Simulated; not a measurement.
## TiZn: the effect of strain

TiZn:

```xyz
2
Lattice="3.1237 0.0000 0.0000 0.0000 3.1237 0.0000 0.0000 0.0000 3.0613" Properties=species:S:1:pos:R:3 pbc="T T T"
Zn    0.0000    0.0000    0.0000
Ti    1.5619    1.5619    1.5306
```

The cell comes from a database or a generator and needn't be the stable form of this composition.

The cell isn't the ideal one: strained by -2 %.

Alike in all runs:

```yaml
Program: an electronic-structure code
Task: single point
Functional: PBE
Potentials_or_basis: built-in PAW
Cutoff: "420 eV (not typed: the program's choice for these potentials)"
k_mesh: 9 × 9 × 9
Occupations: fermi-dirac, width 0.05 eV
Spin: no spin polarisation
```

```csv
strain,pressure (GPa)
-0.02,5.1
-0.01,?
0.01,1.2
```

Question: What does the run with strain -0.01 give?

Answer: Pressure 3.7 GPa.

Run times: 3 timed runs behind this (PBE single point; inputs of 2 atoms) took 1.1 to 1.5 s of wall time each, on 2 threads of Arm Neoverse V2. The hosts were shared, so the times are rough. The program was a development build.
